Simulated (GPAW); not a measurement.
TbSe: single point with PBE

Crystal: TbSe.

```xyz
2
Lattice="0.0000 2.8705 2.8705 2.8705 0.0000 2.8705 2.8705 2.8705 0.0000" Properties=species:S:1:pos:R:3 pbc="T T T"
Tb    0.0000    0.0000    0.0000
Se    2.8705    2.8705    2.8705
```

```yaml
Program: GPAW 26.7.0
Task: single point
Functional: PBE
Potentials_or_basis: GPAW PAW data sets (gpaw-data 1.2.1)
Cutoff: 800 eV
Basis: pw
k_mesh: 8 × 8 × 8
Occupations: fermi-dirac, width 0.05 eV
Spin: collinear spin, ferromagnetic start
Starting_moments: "[7.5, 0.0] μB"
Maxiter: 150
```

| Property | Result |
| --- | --- |
| Pressure | 3.8 GPa |
| Band gap on the k mesh | none (metal or under the smearing width) |
| Net moment | 5.53 μB per cell |
| Site moments | Tb +5.57; Se -0.01 μB |

Levels at points of the mesh, in eV from the Fermi level:
Spin up:
```tsv
k point	band 11	band 12	band 13	band 14	band 15	band 16	band 17	band 18	band 19	band 20
(0.00, 0.00, 0.00)	-4.07	-4.07	-2.20	-2.20	-2.20	0.29	0.29	0.29	1.08	1.16
(0.50, 0.50, 0.00)	-4.09	-4.09	-4.09	-3.00	-3.00	-1.74	2.39	2.84	4.15	4.15
(0.50, 0.50, 0.50)	-4.13	-4.08	-4.08	-4.07	-4.06	2.49	3.08	3.09	3.09	6.44
```
Spin down:
```tsv
k point	band 7	band 8	band 9	band 10	band 11	band 12
(0.00, 0.00, 0.00)	-2.93	-2.93	-0.02	0.20	0.20	0.20
(0.50, 0.50, 0.00)	-3.48	-3.48	-1.62	0.07	0.08	0.11
(0.50, 0.50, 0.50)	-4.51	-4.51	-0.11	0.02	0.02	0.13
```

Run time: 2.8 min on 1 thread of Arm Neoverse V1, on a shared host, peak memory 0.26 GiB.

Caveat: one-centre terms of the f shell are cut off; the magnetic or orbital state may not be the lowest; spin-orbit coupling is left out, which moves the levels of the heavy elements; without U or exact exchange the f levels are misplaced, which can close gaps and shift moments and volumes. The state reached can hang on the start; a lower one may exist.
